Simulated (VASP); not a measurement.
Crystal: LaP.

```
CELL_PARAMETERS angstrom
0.00000 3.01250 3.01250
3.01250 0.00000 3.01250
3.01250 3.01250 0.00000
ATOMIC_POSITIONS crystal
La 0.00000 0.00000 0.00000
P 0.50000 0.50000 0.50000
```

```yaml
Program: VASP 6.6.1
Task: relaxation of cell and atoms
Functional: PBEsol
Potentials_or_basis: VASP PAW PBE potentials, release 64 (La, P)
Cutoff: 600 eV
k_mesh: 12 × 12 × 12
Occupations: gaussian, width 0.1 eV
Spin: no spin polarisation
```

At the start: pressure -1.8 GPa; volume 27.34 Å³/atom.

Task: How do energy, volume and symmetry change on relaxing?

Result: Over 3 steps the energy falls by 3.6 meV/atom and the volume is 26.70 Å³/atom (-2.3 %); space group Fm-3m (No. 225, to 0.05 Å).

The path:
| step | energy change (eV) | largest force (eV/Å) | pressure (GPa) | volume (Å³) |
| --- | --- | --- | --- | --- |
| 1 | 0.0000 | 0.0000 | -1.77 | 54.68 |
| 2 | -0.0019 | 0.0000 | 1.64 | 52.32 |
| 3 | -0.0073 | 0.0000 | 0.00 | 53.39 |

Final structure:
```
La P
1.0
     0.00000    2.98872    2.98872
     2.98872    0.00000    2.98872
     2.98872    2.98872    0.00000
La P
1 1
Direct
  0.00000 0.00000 0.00000
  0.50000 0.50000 0.50000
```

Caveat: the PAW data sets were made with another functional, which shifts forces and pressure a little.

Run time: the PBEsol cell relaxation behind this (2 atoms in its input) needed 3 min of wall time on one MPI rank of Intel Xeon Platinum 8488C (Sapphire Rapids). Command: `mpirun -np 1 vasp_std > vasp.out`. The host was shared with other jobs, which can slow a run.
